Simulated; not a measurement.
Runs of the program on NaTiO2. Symmetry: R-3m, No. 166, trigonal system. The conventional cell has a = 3.013 Å, b = 3.013 Å, c = 16.197 Å, α = 90.00°, β = 90.00°, γ = 120.00°. Around Ti (site symmetry -3m) lie 6 O at 2.07 Å. Around Na (site symmetry -3m) lie 6 O at 2.35 Å. O (site symmetry 3m) is surrounded by 3 Ti at 2.07 Å and 3 Na at 2.35 Å. The cell comes from a database or a generator and needn't be the stable form of this composition.

```csv
level,U,hubbard projectors,double counting,gap on the mesh (eV),pressure (GPa),largest force (eV/Å)
PBEsol+U,Ti d U = 6 eV,ortho-atomic (the default),fll (the default),none,0.8,0.11
PBEsol,-,-,-,none,-3.9,0.03
PBEsol+U,Ti d U = 2 eV,ortho-atomic (the default),fll (the default),none,(b),0.01
PBEsol+U,Ti d U = 3 eV,ortho-atomic (the default),fll (the default),none,-1.9,0.03
PBEsol+U,Ti d U = 4 eV,ortho-atomic (the default),fll (the default),none,(d),(a)
PBEsol+U,Ti d U = 8 eV,ortho-atomic (the default),fll (the default),none,3.4,0.12
PBEsol+U,Ti d U = 5 eV,ortho-atomic (the default),fll (the default),none,(c),0.09
PBEsol+U,Ti d U = 1 eV,ortho-atomic (the default),fll (the default),none,-3.2,0.01
```

Alike in all rows: task projected density of states; potentials or basis built-in PAW; no spin polarisation; cell as given; k mesh 10 × 10 × 10; cutoff (eV) 420; smearing fermi-dirac 0.05 eV.

Question: Fill in the values left out.

Answer: (a) 0.06; (b) -2.6; (c) -0.3; (d) -1.1.

Caveats: an odd number of electrons without spin polarisation forces a metal; a magnetic or distorted state may lie lower; the PAW data sets come from PBE, with cores solved anew for the run's functional, which leaves a small shift of forces and pressure; U without spin polarisation on a metal has little footing (some runs); semilocal functionals often make such compounds metallic where correlation or magnetic order opens a gap, which also shifts bond lengths (some runs).

A gap of «none» marks a metal or a gap under the smearing width.

Time and hardware: 8 timed runs behind this (inputs of 4 atoms) needed 8.8 to 12 s of wall time each (median 12 s), on 2 threads of Arm Neoverse V2. Launch command: `dft run input.yaml --threads 2 --pin off --max-ram 5632MiB --backend cpu --events-out ev --progress --plain --runs-dir out`. The hosts were shared, and the program was a development build.
